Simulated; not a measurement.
# LuBi (Fm-3m): notebook

The runs below take LuBi through relaxation of cell and atoms, with PBE.

All numbers are computed with an electronic-structure code; they aren't measurements. Logs are shortened: lines on timing, memory, paths and dates and some standing lists are left out, and cuts for length are marked.

## 1. The structure

It takes space group Fm-3m (No. 225, cubic). Conventional cell: a = 6.204 Å, b = 6.204 Å, c = 6.204 Å, α = 90.00°, β = 90.00°, γ = 90.00°. Bi (site symmetry m-3m) is surrounded by 6 Lu at 3.10 Å. Lu (site symmetry m-3m) has 6 Bi at 3.10 Å as nearest neighbours.

The cell comes from a database or a generator and needn't be the stable form of this composition.

## 2. Relaxation of cell and atoms, PBE

Contents of input.yaml:

```yaml
crystal:
  lattice:
    - [0.0, 3.1019669897, 3.1019669897]
    - [3.1019669897, 0.0, 3.1019669897]
    - [3.1019669897, 3.1019669897, 0.0]
  atoms:
    - { symbol: Bi, position: [0.0, 0.0, 0.0] }
    - { symbol: Lu, position: [0.5, 0.5, 0.5] }
hamiltonian:
  xc: pbe
  pseudopotentials: { kind: paw }
kpoints:
  mp_grid: { grid: [8, 8, 8] }
scf:
  occupations: { method: fermi_dirac, width: 0.05 }
output:
  forces: true
  stress: true
  eigenvalues: true
relax:
  f_tol: 0.01
  max_steps: 40
  cell: { stress_tol: 0.05 }
```

Potentials or basis: built-in PAW.

The run is started by

```
$ dft run input.yaml --threads 2 --pin off --max-ram 5632MiB --backend cpu --events-out ev --progress --plain --runs-dir out
```

The program printed:

```text
Warning: RAYON_NUM_THREADS=2 ignored (pool sized by the plan → 2); use --threads N
Engine: dft, aarch64-unknown-linux-gnu
Pseudopotentials: kind: paw
Pseudopotential: Bi, paw, valence charge 15, recommended cutoff 420 eV (normal), Bi.paw
Pseudopotential: Lu, paw, valence charge 25, recommended cutoff 420 eV (normal), Lu.paw
Functional definition: PBE
  parameter kappa = 0.804
  parameter beta = 0.06672455060314922
  exchange = pbe_x(kappa = kappa, mu = beta*pi^2/3)
  correlation = pbe_c(beta = beta)
Crystal: 2 atoms, lattice volume = 59.695 Å³
Basis set: ecut = 420 eV, 1211 PW (Γ), exchange–correlation on 60×60×60 points (8 copies of the dense FFT grid, shifted against one another)
Bands: 24, of which v1, the nominal top of the filled ones, is band 20 counted from 1 (19 counted from 0)
Symmetry: 48 space group operations
Space group: Fm-3m (ITA 225), of the structure as read, at distance tolerance 3.9e-5 Å
k-points: 29 of 512
Non-local potential: Bi, projectors of the file, l = 0: 2, l = 1: 2, l = 2: 2, l = 3: 2
Non-local potential: Lu, projectors of the file, l = 0: 3, l = 1: 2, l = 2: 2, l = 3: 3
PAW form: soft (Blöchl's): semilocal exchange-correlation on the pseudo side does not see the compensation charge
PAW one-centre angular grid: Bi, 590 points (default); XC on 64 Gauss nodes
PAW one-centre angular grid: Lu, 590 points (default); XC on 64 Gauss nodes
Initial density: superposition of atomic densities (neutral atoms: chi_scale 0, normalization atom), corrected by the library's trained network
Initial wavefunctions: pseudopotential atomic-orbital guess
Functional: x = pbe(κ = 0.804, μ = 0.2195149727645171), c = pbe(β = 0.06672455060314922)
SCF iter   1: F=—  HF=-27130.403128 eV  |F-HF|=—  |Δ(HF+E_count)|=         —  Δρ=1.21e-3  dr2=8.63e-4  ethr=1.77e-3  ⟨swp⟩=5.2  Hψ=3321  notcnv=0
preconditioner: auto → none  [insulator: Δε(μ)=0.223 eV  Ē_g=15.731 eV  σ=0.050 eV  W_gap=0.66  n_scr=14 (ndim 8)  ℏωp=29.6 eV  f_vac=0.000  D(μ)=0.44/eV (n_scr^D=0)  ε∞_Penn≈4.5]
SCF iter   2: F=—  HF=-27130.400454 eV  |F-HF|=—  |Δ(HF+E_count)|=   2.67e-3  Δρ=5.33e-4  dr2=1.32e-4  ethr=2.16e-6  ⟨swp⟩=3.2  Hψ=2130  notcnv=0
SCF iter   3: F=—  HF=-27130.400516 eV  |F-HF|=—  |Δ(HF+E_count)|=   6.28e-5  Δρ=3.10e-4  dr2=2.79e-5  ethr=3.29e-7  ⟨swp⟩=2.1  Hψ=1298  notcnv=0
SCF iter   4: F=—  HF=-27130.400541 eV  |F-HF|=—  |Δ(HF+E_count)|=   2.45e-5  Δρ=1.16e-4  dr2=6.38e-6  ethr=6.98e-8  ⟨swp⟩=3.1  Hψ=1587  notcnv=0
SCF iter   5: F=—  HF=-27130.400541 eV  |F-HF|=—  |Δ(HF+E_count)|=   4.21e-7  Δρ=5.27e-5  dr2=1.53e-6  ethr=1.59e-8  ⟨swp⟩=2.2  Hψ=1288  notcnv=0
SCF iter   6: F=—  HF=-27130.400542 eV  |F-HF|=—  |Δ(HF+E_count)|=   4.68e-7  Δρ=1.17e-5  dr2=5.72e-8  ethr=2.50e-10  ⟨swp⟩=7.7  Hψ=5260  notcnv=0
SCF iter   7: F=-27130.400542 eV  HF=-27130.400542 eV  |F-HF|=1.22e-8  |Δ(HF+E_count)|=   6.51e-9  Δρ=1.53e-6  dr2=1.41e-9  ethr=1.43e-10  ⟨swp⟩=6.3  Hψ=3610  notcnv=0
SCF 1 converged in 7 iterations: F = -27130.400542 eV  dr2 = 1.41e-9
relax step   1: F+E_penalty+E_count = -27130.40054183 eV  Δ(F+E_penalty+E_count) = +0.000e0 eV  max|allowed force component| = 2.056e-28 eV/Å  Δτ_max = 0.0000 Å  P = +0.902 GPa  Ω = 59.695 Å³  (7 SCF iters, dr2 threshold 1.00e-7 eV, accepted)
Crystal: 2 atoms, lattice volume = 61.253 Å³
Basis set: ecut = 420 eV, 1243 PW (Γ), exchange–correlation on 60×60×60 points (8 copies of the dense FFT grid, shifted against one another)
Initial density: handed on by an earlier stage of this run
Initial wavefunctions: those handed on with the density
iter 1 solved again at ethr=6.88e-6 eV; its pass at ethr=3.10e-3 eV (dr2=2.75e-3 eV) is discarded
SCF iter   1: F=—  HF=-27130.402783 eV  |F-HF|=—  |Δ(HF+E_count)|=         —  Δρ=1.40e-3  dr2=2.84e-3  ethr=6.88e-6  ⟨swp⟩=2.5  Hψ=5070  notcnv=0
preconditioner: auto → none  [insulator: Δε(μ)=0.269 eV  Ē_g=15.729 eV  σ=0.050 eV  W_gap=0.69  n_scr=14 (ndim 8)  ℏωp=29.2 eV  f_vac=0.000  D(μ)=0.40/eV (n_scr^D=0)  ε∞_Penn≈4.5]
SCF iter   2: F=—  HF=-27130.401836 eV  |F-HF|=—  |Δ(HF+E_count)|=   9.47e-4  Δρ=5.98e-4  dr2=2.37e-4  ethr=6.88e-6  ⟨swp⟩=2.4  Hψ=1237  notcnv=0
SCF iter   3: F=—  HF=-27130.401763 eV  |F-HF|=—  |Δ(HF+E_count)|=   7.37e-5  Δρ=2.05e-4  dr2=2.21e-5  ethr=5.92e-7  ⟨swp⟩=3.3  Hψ=1785  notcnv=0
SCF iter   4: F=—  HF=-27130.401784 eV  |F-HF|=—  |Δ(HF+E_count)|=   2.11e-5  Δρ=1.39e-4  dr2=6.77e-6  ethr=5.52e-8  ⟨swp⟩=3.0  Hψ=1480  notcnv=0
SCF iter   5: F=—  HF=-27130.401783 eV  |F-HF|=—  |Δ(HF+E_count)|=   5.08e-7  Δρ=2.37e-5  dr2=2.54e-7  ethr=1.69e-8  ⟨swp⟩=3.2  Hψ=1722  notcnv=0
SCF iter   6: F=-27130.401783 eV  HF=-27130.401783 eV  |F-HF|=4.86e-9  |Δ(HF+E_count)|=   1.09e-7  Δρ=4.44e-6  dr2=6.05e-9  ethr=5.00e-10  ⟨swp⟩=8.4  Hψ=4390  notcnv=0
SCF 2 converged in 6 iterations: F = -27130.401783 eV  dr2 = 6.05e-9
relax step   2: F+E_penalty+E_count = -27130.40178344 eV  Δ(F+E_penalty+E_count) = -1.242e-3 eV  max|allowed force component| = 3.839e-29 eV/Å  Δτ_max = 0.0000 Å  P = -0.542 GPa  Ω = 61.253 Å³  energy of the carried Pulay correction = -3.526e-4 eV  (6 SCF iters, dr2 threshold 2.00e-7 eV, accepted)
Crystal: 2 atoms, lattice volume = 60.659 Å³
iter 1 solved again at ethr=7.09e-7 eV; its pass at ethr=3.10e-3 eV (dr2=2.84e-4 eV) is discarded
SCF iter   1: F=—  HF=-27130.403087 eV  |F-HF|=—  |Δ(HF+E_count)|=         —  Δρ=5.27e-4  dr2=4.03e-4  ethr=7.09e-7  ⟨swp⟩=3.0  Hψ=4798  notcnv=0
preconditioner: auto → none  [insulator: Δε(μ)=0.233 eV  Ē_g=15.728 eV  σ=0.050 eV  W_gap=0.66  n_scr=14 (ndim 8)  ℏωp=29.4 eV  f_vac=0.000  D(μ)=0.42/eV (n_scr^D=0)  ε∞_Penn≈4.5]
SCF iter   2: F=—  HF=-27130.402960 eV  |F-HF|=—  |Δ(HF+E_count)|=   1.27e-4  Δρ=2.57e-4  dr2=4.17e-5  ethr=7.09e-7  ⟨swp⟩=2.0  Hψ=1234  notcnv=0
SCF iter   3: F=—  HF=-27130.402956 eV  |F-HF|=—  |Δ(HF+E_count)|=   4.10e-6  Δρ=7.91e-5  dr2=3.52e-6  ethr=1.04e-7  ⟨swp⟩=2.9  Hψ=1692  notcnv=0
SCF iter   4: F=—  HF=-27130.402955 eV  |F-HF|=—  |Δ(HF+E_count)|=   5.95e-7  Δρ=5.47e-5  dr2=1.00e-6  ethr=8.80e-9  ⟨swp⟩=2.3  Hψ=1367  notcnv=0
SCF iter   5: F=-27130.402955 eV  HF=-27130.402955 eV  |F-HF|=1.73e-8  |Δ(HF+E_count)|=   7.93e-8  Δρ=1.75e-5  dr2=1.10e-7  ethr=5.00e-10  ⟨swp⟩=6.8  Hψ=4737  notcnv=0
SCF 3 converged in 5 iterations: F = -27130.402955 eV  dr2 = 1.10e-7
relax step   3: F+E_penalty+E_count = -27130.40295533 eV  Δ(F+E_penalty+E_count) = -1.172e-3 eV  max|allowed force component| = 2.282e-28 eV/Å  Δτ_max = 0.0000 Å  P = -0.014 GPa  Ω = 60.659 Å³  energy of the carried Pulay correction = -2.192e-4 eV  (5 SCF iters, dr2 threshold 2.00e-7 eV, accepted)
Initial wavefunctions: pseudopotential atomic-orbital guess (no wavefunctions were taken with the density)
iter 1 solved again at ethr=2.14e-8 eV; its pass at ethr=3.10e-3 eV (dr2=8.56e-6 eV) is discarded
SCF iter   1: F=—  HF=-27130.403164 eV  |F-HF|=—  |Δ(HF+E_count)|=         —  Δρ=2.77e-5  dr2=1.27e-7  ethr=2.14e-8  ⟨swp⟩=6.0  Hψ=6774  notcnv=0
preconditioner: auto → none  [insulator: Δε(μ)=0.240 eV  Ē_g=15.732 eV  σ=0.050 eV  W_gap=0.67  n_scr=14 (ndim 8)  ℏωp=29.4 eV  f_vac=0.000  D(μ)=0.42/eV (n_scr^D=0)  ε∞_Penn≈4.5]
SCF iter   2: F=—  HF=-27130.403172 eV  |F-HF|=—  |Δ(HF+E_count)|=   8.49e-6  Δρ=1.44e-5  dr2=5.65e-8  ethr=3.18e-10  ⟨swp⟩=3.2  Hψ=1765  notcnv=0
SCF iter   3: F=—  HF=-27130.403173 eV  |F-HF|=—  |Δ(HF+E_count)|=   1.41e-7  Δρ=9.64e-6  dr2=1.69e-8  ethr=1.41e-10  ⟨swp⟩=2.3  Hψ=1333  notcnv=0
SCF iter   4: F=—  HF=-27130.403173 eV  |F-HF|=—  |Δ(HF+E_count)|=   1.17e-7  Δρ=3.20e-6  dr2=1.83e-9  ethr=4.23e-11  ⟨swp⟩=2.0  Hψ=1173  notcnv=0
SCF iter   5: F=—  HF=-27130.403173 eV  |F-HF|=—  |Δ(HF+E_count)|=   1.50e-8  Δρ=7.19e-7  dr2=1.24e-10  ethr=4.57e-12  ⟨swp⟩=2.0  Hψ=1105  notcnv=0
SCF iter   6: F=-27130.403173 eV  HF=-27130.403173 eV  |F-HF|=1.09e-11  |Δ(HF+E_count)|=  6.51e-10  Δρ=1.38e-7  dr2=4.96e-12  ethr=1.00e-12  ⟨swp⟩=8.3  Hψ=5575  notcnv=0
SCF 4 converged in 6 iterations: F = -27130.403173 eV  dr2 = 4.96e-12
relax step   4: F+E_penalty+E_count = -27130.40317270 eV  Δ(F+E_penalty+E_count) = -2.174e-4 eV  max|allowed force component| = 2.493e-28 eV/Å  Δτ_max = 0.0000 Å  P = -0.012 GPa  Ω = 60.659 Å³  stress off target by 1.23e-2 GPa  SCF on the basis re-selected at this cell (its energy is not comparable with the rows above)  (6 SCF iters)
basis re-selected at this cell: Δ(F+E_penalty+E_count) = -2.174e-4 eV, ΔP = +0.002 GPa vs the last step (what re-selecting the basis moved, of the pressure what is left beyond the Pulay correction that the steps carried, after the strain that the cell walked since its last selection, with what the two solves' SCF thresholds leave and, on support functions, any second-order correction that the steps lacked; it is no measure of the basis error at this ecutwfc). This SCF's stress stands 1.23e-2 GPa from its target on what of the cell is left free (relax.cell.stress_tol is 5.00e-2 GPa) and its largest allowed force component is 2.49e-28 eV/Å (relax.f_tol is 1.00e-2 eV/Å): within both
SCF converged after 6 iterations
Free energy (F): -27130.403173 eV
Harris-Foulkes:  -27130.403173 eV  (|F-HF|=1.09e-11)
Internal energy: -27130.399754 eV  (E = F + TS)
E sigma→0 (E₀):  -27130.401464 eV
Entropy (-TS):   -0.003418 eV (-1.709 meV/atom)
Fermi energy:    12.525084 eV
--- Per-component energies (eV) ---
  E_band       = -114.899241
  E_kinetic    = 721.527818
  E_local      = -8638.628912  (includes V_loc(G=0)·N_el)
  E_nonlocal   = 1133.610800
  E_hartree    = 3501.684622
  E_xc         = -368.813512
  E_vxc        = -402.054831  (∫ρ·V_xc dr)
  E_paw        = -18037.691414  (= ΣΔE_a)
  E_vpaw       = 67.277030  (= ΣTr[D̂ρ^β])
  E_aug_tail   = -0.000403  (compensation charges beyond the density's cutoff)
  E_ewald      = -5442.088754
  E_smearing   = -0.003418  (= −TS)
  E_closure    = -0.000000  (closes the sum)
  Σ components = -27130.403173   (vs F -27130.403173, Δ=0.00e0)
--- Forces (eV/Å), atoms counted from 1 ---
  atom   1  Bi    -0.00000000     0.00000000    -0.00000000
  atom   2  Lu     0.00000000    -0.00000000    -0.00000000
  max |Σ_I F_I| component: 4.44e-28 eV/Å
--- Stress (GPa, compression-positive) ---
       -0.012317      -0.000000      -0.000000
       -0.000000      -0.012317      -0.000000
       -0.000000      -0.000000      -0.012317
  P = ⅓ Tr σ = -0.0123 GPa (-0.123 kbar)
--- Band table (eV; the first three rows and the last of 29) ---
  k-point 0: bands = ["-44.4564", "-15.1099", "-15.1099", "-15.1099", "-9.6205", "-9.6205", "-9.5644", "-9.5644", "-9.5644", "0.9365", "6.7940", "6.7940", "6.7940", "6.7993", "6.8233", "6.8233", "6.8233", "13.3513", "13.3513", "13.3513", "13.6759", "13.6759", "13.6759", "14.3767"]
  k-point 1: bands = ["-44.4562", "-15.1167", "-15.1124", "-15.1124", "-9.6158", "-9.6158", "-9.5632", "-9.5626", "-9.5626", "1.0792", "6.7935", "6.7978", "6.7978", "6.8008", "6.8215", "6.8215", "6.8234", "11.5080", "12.4442", "12.4442", "13.8372", "13.9404", "13.9404", "15.4662"]
  k-point 2: bands = ["-44.4560", "-15.1330", "-15.1183", "-15.1183", "-9.6045", "-9.6045", "-9.5605", "-9.5584", "-9.5584", "1.4637", "6.7951", "6.8045", "6.8073", "6.8073", "6.8173", "6.8173", "6.8237", "9.6256", "11.5143", "11.5143", "13.9629", "14.3905", "14.3905", "17.0211"]
  k-point 28: bands = ["-44.4554", "-15.1355", "-15.1355", "-15.1344", "-9.6196", "-9.5946", "-9.5567", "-9.5567", "-9.5436", "2.1827", "6.8034", "6.8086", "6.8086", "6.8133", "6.8157", "6.8157", "6.8298", "9.7708", "9.7708", "9.8068", "14.6452", "14.8323", "14.8323", "16.0491"]
--- Relaxed structure (3 steps of the walk, 3 accepted, 1 SCFs on fresh bases) ---
  F+E_penalty+E_count = -27130.40317270 eV   max|allowed force component| = 2.493e-28 eV/Å   (the final SCF, on the basis selected at the relaxed cell)
  cell:  # Å, volume = 60.6592 Å³
    - [-6.623983642764267e-34, 3.118570765900137, 3.118570765900137]
    - [3.118570765900137, -5.6049092361851485e-34, 3.118570765900137]
    - [3.118570765900137, 3.118570765900137, 2.038148813158236e-34]
  atoms:
    - { symbol: Bi, position: [-3.311326782059714e-34, 2.4834950865440733e-34, 4.13915847755491e-35] }
    - { symbol: Lu, position: [0.49999999999999994, 0.49999999999999994, 0.49999999999999994] }
```

Run time: 5.3 s. Hardware: 2 threads of Arm Neoverse V2, shared host; peak memory 0.37 GiB.

Results:

* Free energy: -27130.4032 eV
* Relaxed volume: 30.33 Å³/atom
* Relaxed cell: a = 4.410 Å, b = 4.410 Å, c = 4.410 Å, α = 60.00°, β = 60.00°, γ = 60.00°
* Space group after relaxing (to 0.05 Å): Fm-3m (No. 225)
* Energy gained by relaxing: 1.3 meV/atom
* Ionic steps: 4
* Pressure after relaxing: 0.0 GPa
* Band gap on the k mesh: none (metal or under the smearing width)

The path:
```tsv
step	energy change (eV)	largest force (eV/Å)	volume (Å³)
1	0.0000	0.0000	59.70
2	-0.0012	0.0000	61.25
3	-0.0024	0.0000	60.66
4	-0.0026	0.0000	60.66
```

Final structure:
```cif
data_structure
_symmetry_space_group_name_H-M 'P 1'
_symmetry_Int_Tables_number 1
_cell_length_a 4.4103
_cell_length_b 4.4103
_cell_length_c 4.4103
_cell_angle_alpha 60.000
_cell_angle_beta 60.000
_cell_angle_gamma 60.000
_cell_volume 60.66
loop_
_atom_site_label
_atom_site_type_symbol
_atom_site_fract_x
_atom_site_fract_y
_atom_site_fract_z
_atom_site_occupancy
Bi1 Bi 0.00000 0.00000 0.00000 1
Lu1 Lu 0.50000 0.50000 0.50000 1
```

Caveat: the plane-wave basis is chosen anew once the cell has moved, so the energies of steps on either side of that aren't comparable; spin-orbit coupling is left out, which moves the levels of the heavy elements.

## 3. Relaxation of cell and atoms, PBE, target pressure 2 GPa, at which the enthalpy is minimised

input.yaml, as its differences from that of step 2:

```diff
@@ -19,2 +19,6 @@
   eigenvalues: true
+  write_density: true
+  write_potential: true
+  elf: true
+  volumetric_format: npy
 relax:
@@ -22,2 +26,2 @@
   max_steps: 40
-  cell: { stress_tol: 0.05 }
+  cell: { stress_tol: 0.05, p_target: 2.0 }
```

Potentials or basis: built-in PAW.

The run is started by

```
$ dft run input.yaml --threads 2 --pin off --max-ram 5632MiB --backend cpu --events-out ev --progress --plain --runs-dir out
```

Wall time 5.6 s (2 threads of Arm Neoverse V2, shared host); peak memory 0.37 GiB.

It converged, with:

* Free energy: -27130.3913 eV
* Relaxed volume: 29.33 Å³/atom
* Relaxed cell: a = 4.361 Å, b = 4.361 Å, c = 4.361 Å, α = 60.00°, β = 60.00°, γ = 60.00°
* Space group after relaxing (to 0.05 Å): Fm-3m (No. 225)
* Energy change on relaxing (the enthalpy is what falls): +4.6 meV/atom
* Ionic steps: 4
* Pressure after relaxing: 2.0 GPa
* Band gap on the k mesh: none (metal or under the smearing width)

The path:
| step | energy change (eV) | largest force (eV/Å) | volume (Å³) |
| --- | --- | --- | --- |
| 1 | 0.0000 | 0.0000 | 59.70 |
| 2 | 0.0213 | 0.0000 | 57.83 |
| 3 | 0.0090 | 0.0000 | 58.66 |
| 4 | 0.0093 | 0.0000 | 58.66 |

Final structure:
```cif
data_structure
_symmetry_space_group_name_H-M 'P 1'
_symmetry_Int_Tables_number 1
_cell_length_a 4.3612
_cell_length_b 4.3612
_cell_length_c 4.3612
_cell_angle_alpha 60.000
_cell_angle_beta 60.000
_cell_angle_gamma 60.000
_cell_volume 58.66
loop_
_atom_site_label
_atom_site_type_symbol
_atom_site_fract_x
_atom_site_fract_y
_atom_site_fract_z
_atom_site_occupancy
Bi1 Bi 0.00000 0.00000 0.00000 1
Lu1 Lu 0.50000 0.50000 0.50000 1
```

Levels at points of the mesh, in eV from the Fermi level:
```csv
k point,band 16,band 17,band 18,band 19,band 20,band 21,band 22,band 23,band 24
"(0.00, 0.00, 0.00)",-5.62,-5.62,0.89,0.89,0.89,1.14,1.14,1.14,1.95
"(0.00, 0.00, -0.50)",-5.61,-5.60,-4.98,-1.88,-1.88,2.69,2.85,2.85,2.95
"(0.00, -0.50, -0.50)",-5.62,-5.62,-3.45,-0.97,-0.97,-0.46,1.40,2.80,3.62
```

Caveat: the plane-wave basis is chosen anew once the cell has moved, so the energies of steps on either side of that aren't comparable; spin-orbit coupling is left out, which moves the levels of the heavy elements.

## 4. Relaxation of cell and atoms, PBE, target pressure 5 GPa, at which the enthalpy is minimised

input.yaml, as its differences from that of step 3:

```diff
@@ -26,2 +26,2 @@
   max_steps: 40
-  cell: { stress_tol: 0.05, p_target: 2.0 }
+  cell: { stress_tol: 0.05, p_target: 5.0 }
```

The run is started by

```
$ dft run input.yaml --threads 2 --pin off --max-ram 5632MiB --backend cpu --events-out ev --progress --plain --runs-dir out
```

Run time: 7.1 s. Hardware: 2 threads of Arm Neoverse V2, shared host; peak memory 0.37 GiB.

The run converged. Its results:

```yaml
Free_energy: -27130.3382 eV
Relaxed_volume: 28.08 Å³/atom
Relaxed_cell: a = 4.299 Å, b = 4.299 Å, c = 4.299 Å, α = 60.00°, β = 60.00°, γ = 60.00°
Space_group_after_relaxing_to_0.05_Å: Fm-3m (No. 225)
Energy_change_on_relaxing_the_enthalpy_is_what_falls: +31.2 meV/atom
Ionic_steps: 5
Pressure_after_relaxing: 5.0 GPa
Band_gap_on_the_k_mesh: none (metal or under the smearing width)
```

The path:
| step | energy change (eV) | largest force (eV/Å) | volume (Å³) |
| --- | --- | --- | --- |
| 1 | 0.0000 | 0.0000 | 59.70 |
| 2 | 0.2082 | 0.0000 | 52.95 |
| 3 | 0.0540 | 0.0000 | 56.42 |
| 4 | 0.0616 | 0.0000 | 56.17 |
| 5 | 0.0624 | 0.0000 | 56.17 |

Final structure:
```
Bi Lu
1.0
     0.00000    3.03962    3.03962
     3.03962    0.00000    3.03962
     3.03962    3.03962    0.00000
Bi Lu
1 1
Direct
  0.00000 0.00000 0.00000
  0.50000 0.50000 0.50000
```

Levels at points of the mesh, in eV from the Fermi level:
```csv
k point,band 18,band 19,band 20,band 21,band 22,band 23
"(0.00, 0.00, 0.00)",0.99,0.99,0.99,1.12,1.12,1.12
"(0.00, 0.00, -0.50)",-5.16,-1.96,-1.96,2.78,2.93,2.93
"(0.00, -0.50, -0.50)",-3.56,-0.96,-0.96,-0.56,1.61,2.91
```

Caveat: the plane-wave basis is chosen anew once the cell has moved, so the energies of steps on either side of that aren't comparable; spin-orbit coupling is left out, which moves the levels of the heavy elements.

## 5. Overview

```csv
cell,target pressure (GPa),gap on the mesh (eV),pressure (GPa)
relaxed,0,none,0.0
relaxed to 2 GPa,2,none,2.0
relaxed to 5 GPa,5,none,5.0
```

Alike in all rows: task relaxation of cell and atoms; level PBE; potentials or basis built-in PAW; no spin polarisation; k mesh 8 × 8 × 8; cutoff (eV) 420; smearing fermi-dirac 0.05 eV.

Caveats: the plane-wave basis is chosen anew once the cell has moved, so the energies of steps on either side of that aren't comparable; spin-orbit coupling is left out, which moves the levels of the heavy elements.

Total energies depend on the potentials used, so only differences within one code and one set of settings carry meaning.
